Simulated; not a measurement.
# LiZn: further runs on the relaxed cell

The task here is to estimate one member of a computed series from the others.

Computed with an electronic-structure code (DFT r2SCAN, scalar-relativistic, plane waves, PAW, unless a step's input says otherwise).

### The starting structure

It takes space group Fd-3m (No. 227, cubic). The conventional cell has a = 6.095 Å, b = 6.095 Å, c = 6.095 Å, α = 90.00°, β = 90.00°, γ = 90.00°. Li (site symmetry -43m) is surrounded by 4 Li at 2.64 Å and 4 Zn at 2.64 Å. Zn (site symmetry -43m) is surrounded by 4 Li at 2.64 Å and 4 Zn at 2.64 Å.

As a file:

```
CELL_PARAMETERS angstrom
0.00000 3.04746 3.04746
3.04746 0.00000 3.04746
3.04746 3.04746 0.00000
ATOMIC_POSITIONS crystal
Li 0.50000 0.50000 0.50000
Li 0.75000 0.75000 0.75000
Zn 0.00000 0.00000 0.00000
Zn 0.25000 0.25000 0.25000
```

This cell was relaxed beforehand with the same method: volume 14.15 Å³/atom, gap on the mesh none (metal).

The first run:

input.yaml

```yaml
crystal:
  lattice:
    - [0.0, 3.0474628979, 3.0474628979]
    - [3.0474628979, 0.0, 3.0474628979]
    - [3.0474628979, 3.0474628979, 0.0]
  atoms:
    - { symbol: Li, position: [0.5, 0.5, 0.5] }
    - { symbol: Li, position: [0.75, 0.75, 0.75] }
    - { symbol: Zn, position: [0.0, 0.0, 0.0] }
    - { symbol: Zn, position: [0.25, 0.25, 0.25] }
basis:
  ecutwfc: 500
kpoints:
  mp_grid: { grid: [12, 12, 12] }
  band_path:
    path:
      - [[0.0, 0.0, 0.0], [0.5, 0.0, 0.5], [0.625, 0.25, 0.625]]
      - [[0.375, 0.375, 0.75], [0.0, 0.0, 0.0], [0.5, 0.5, 0.5], [0.5, 0.25, 0.75], [0.5, 0.0, 0.5]]
    npoints: 14
hamiltonian:
  xc: r2scan
scf:
  occupations: { method: gaussian, width: 0.1 }
  n_extra_bands: 10
output:
  forces: true
  stress: true
  eigenvalues: true
  populations: true
  dos: { projected: true, de: 0.02, nscf_kmesh: { grid: [18, 18, 18] } }
  bader: true
  write_density: true
  write_potential: true
  elf: true
  volumetric_format: npy
```

Launch:

```
$ dft run input.yaml --threads 1 --pin off --max-ram 2560MiB --backend cpu --events-out ev --progress --plain --runs-dir out
```

Among the steps run: Static run: bands, density of states and charges; Back to the database's cell; Point at V/V0 = 0.97; Point at V/V0 = 1.03; The cell scaled to 0.94 of its volume; Point at V/V0 = 1.06; Volume × 0.91; Volume × 1.10; The cell scaled to 0.88 of its volume.

One of the session's tables, all rows but one given; the rest of the session is left out.

It belongs to the step «Equation of state». 

| volume (Å³/atom) | energy above the lowest point (meV/atom) | pressure (GPa) |
| --- | --- | --- |
| 12.453 | 37.5 | 7.94 |
| 12.877 | 19.8 | 5.44 |
| 13.302 | 8.3 | 3.32 |
| 13.726 | 1.9 | 1.52 |
| 14.151 | 0.0 | -0.01 |
| 14.575 | ? | ? |
| 15.000 | 6.8 | -2.42 |
| 15.566 | 17.6 | -3.64 |

Q: Estimate the row for volume (Å³/atom) = 14.575 from the others.

Worked estimate for «energy above the lowest point (meV/atom)». A straight line through the neighbours (14.151, 0.0) and (15.000, 6.8) gives 0.0 + (6.8 − 0.0) × (14.575 − 14.151) / (15.000 − 14.151) = 3.4; a parabola fitted to 4 rows on both sides gives 1.9.

**Answer.** energy above the lowest point (meV/atom): 1.8; pressure (GPa): -1.31. In «energy above the lowest point (meV/atom)» the line misses by +1.6 and the parabola by +0.1.

Wall time of the runs with 4 atoms in the input, where recorded: r2SCAN single point (9 runs), 12 to 76 s each on one thread of Arm Neoverse V1; r2SCAN cell relaxation, 63 s on one thread of Arm Neoverse V2. The times give a sense of scale, and aren't a controlled comparison. The hosts were shared, so the times are rough. The program was a development build.
